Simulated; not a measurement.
## Pb: the change of energy less free atoms and pressure with volume scale

Results calculated with an electronic-structure code, not measured. Periodic Kohn-Sham DFT of a crystal at fixed atoms, scaled to volume_scale times the given cell; pressure positive in compression, energy less spherical unpolarised free atoms, largest_vzz the field gradient of largest size among the nuclei.

The cell before it is scaled or strained (space group P6_3/mmc, No. 194):
```
cell vectors (Å)
   3.4800     0.0000     0.0000
  -1.7400     3.0138     0.0000
   0.0000     0.0000     5.5900
atoms (fractions of the cell vectors)
Pb  0.33333  0.66667  0.25000
Pb  0.66667  0.33333  0.75000
```

Settings of every row: method all-electron LAPW; functional PBE; relativity scalar; k mesh 14x14x8; filling fermi-dirac; smearing width 0.08 eV; basis error target 0.5 meV/atom; nucleus gaussian.

Atom start moment: 0 on all atoms.

Limits: no spin-orbit coupling on heavy atoms.

```
row  volume scale  V (Å³/atom)  energy less free atoms (eV/atom)  pressure (GPa)
  1        0.9405        27.57                           -3.4491           8.135
  2          0.98       28.728                           -3.4972            5.29
  3             1       29.314                           -3.5143           4.072
  4          1.02         29.9                                 ?               ?
  5          1.06       31.073                           -3.5419           1.122
```

Question: what energy less free atoms and pressure should row 4 give?

Worked fit of energy less free atoms. Take u = (V_r/V)^(2/3) − 1 with V_r = 29.021 Å³ an atom, which is twice the finite (Eulerian) strain; such expansions in the strain, on which the Birch-Murnaghan equation of state is built, carry the rest volume and the bulk modulus. The shown rows have u = 0.03479, 0.00679, -0.00667, -0.04452. Least squares give energy less free atoms = −3.50631 + 1.2736 × u + 10.652 × u² eV/atom; a straight line predicts inner rows, each left out in turn, worse (root mean square 0.011 against 6.2e-05 eV/atom). All shown rows lie on it to the printed digit. The withheld row has u = -0.0197, so the fit gives −3.50631 + 1.2736 × (-0.0197) + 10.652 × (-0.0197)² = -3.5273 eV/atom.

The calculation gave -3.5272 eV/atom. The fit lies 0.0001 eV/atom (0.11 % of the column's range) below it, one unit of the last digit.

Worked fit of pressure. Take u = (V_r/V)^(2/3) − 1 with V_r = 29.021 Å³ an atom, which is twice the finite (Eulerian) strain; such expansions in the strain, on which the Birch-Murnaghan equation of state is built, carry the rest volume and the bulk modulus. The shown rows have u = 0.03479, 0.00679, -0.00667, -0.04452. Least squares give pressure = 4.6641 + 90.89 × u + 254.61 × u² GPa; a straight line predicts inner rows, each left out in turn, worse (root mean square 0.26 against 0.006 GPa). The rows lie off it by 0.001, -0.003, 0.003, 0.000. The withheld row has u = -0.0197, so the fit gives 4.6641 + 90.89 × (-0.0197) + 254.61 × (-0.0197)² = 2.972 GPa.

The calculation gave 2.981 GPa. The fit lies 0.009 GPa (0.13 % of the column's range) below it; its largest miss of a shown row is 0.003 GPa.

Cost: 5 timed runs behind this (inputs of 2 atoms) took 24 to 33 s of wall time each (median 27 s), on one thread (processor not recorded). The program was a development build.
